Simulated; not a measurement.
## TiS2, space group Pnnm: a scan of the Hubbard U

Program: the DFT code, driven from Python.

`plus_u.py`
```python
# -*- coding: utf-8 -*-
"""How the states of TiS2 follow the Hubbard U."""

import dft
import numpy as np

params = {
    "smearing": "fermi_dirac",
    "sigma": 0.05,
    "cutoff_ev": 450,
    "kmesh": (4, 4, 6),
    "functional": "pbesol",
}


def count_gap(report):
    # lowest empty less highest filled band, counting bands; zero where they overlap
    return max(report.get("gap_by_band_count_ev") or 0.0, 0.0)

lattice = dft.Lattice.of(
    [5.435823, 0.0, 0.0],
    [0.0, 6.130934, 0.0],
    [0.0, 0.0, 3.410792],
)
sites = [
    ("Ti", [0.5, 0.5, 0.5]),
    ("Ti", [0.0, 0.0, 0.0]),
    ("S", [0.746983, 0.155538, 0.5]),
    ("S", [0.253017, 0.844462, 0.5]),
    ("S", [0.246983, 0.344462, 0.0]),
    ("S", [0.753017, 0.655538, 0.0]),
]
system = dft.Crystal(lattice=lattice)
for symbol, position in sites:
    system = system.atom(symbol, position)

job = (
    system.calculation()
    .occupations(params["smearing"], width=params["sigma"])
    .basis(params["cutoff_ev"])
    .kpoints(*params["kmesh"])
    .functional(params["functional"])
    .band_table()
)
rows = []
for u in [1.0, 3.0, 5.0, 7.0]:
    summary = job.hubbard("Ti", "d", u_eff=u).run(threads=1, backend="cpu").report
    shell = summary["hubbard"]["n_scf"]
    rows.append((u, count_gap(summary), sum(shell) / len(shell), summary["n_iterations"]))
for row in rows:
    print("; ".join(f"{name} = {round(v, 4) if isinstance(v, float) else v}" for name, v in zip(["U_eff eV", "gap by band count eV", "Ti d occupation (projector)", "iterations"], row)))
print("eigenvalues of the first occupation matrix at the last U, by spin:")
for channel in summary["hubbard"]["n_eig"][0]:
    print("  ", " ".join(f"{n:.3f}" for n in channel))
```

```console
$ python plus_u.py
U_eff eV = 1.0; gap by band count eV = 0.0; Ti d occupation (projector) = 2.6439; iterations = 10
U_eff eV = 3.0; gap by band count eV = 0.0856; Ti d occupation (projector) = 2.5413; iterations = 10
U_eff eV = 5.0; gap by band count eV = 0.1017; Ti d occupation (projector) = 2.4331; iterations = 9
U_eff eV = 7.0; gap by band count eV = 0.4434; Ti d occupation (projector) = 2.3254; iterations = 10
eigenvalues of the first occupation matrix at the last U, by spin:
   0.092 0.129 0.130 0.356 0.455
```

No spin polarisation was allowed. A gap by band count of zero or less means overlapping bands, a metal. A Hubbard U without spin forces both spins into the same orbitals, which can open a gap or pick a state that a spin-polarised run wouldn't. This cell is a computed structure, which may not be the phase found in nature. Gaps and levels are Kohn-Sham values on a finite set of k-points. Shell occupations and the effect of U depend on the projectors; a run with no .spin step is spin-unpolarised, and each U may end in a state that isn't the lowest. Hardware and time: 39 s on 1 thread of Arm Neoverse V1 (shared host), peak memory 0.52 GiB.

(A comment or docstring line of the script was reworded after the run, the code is as it ran.)
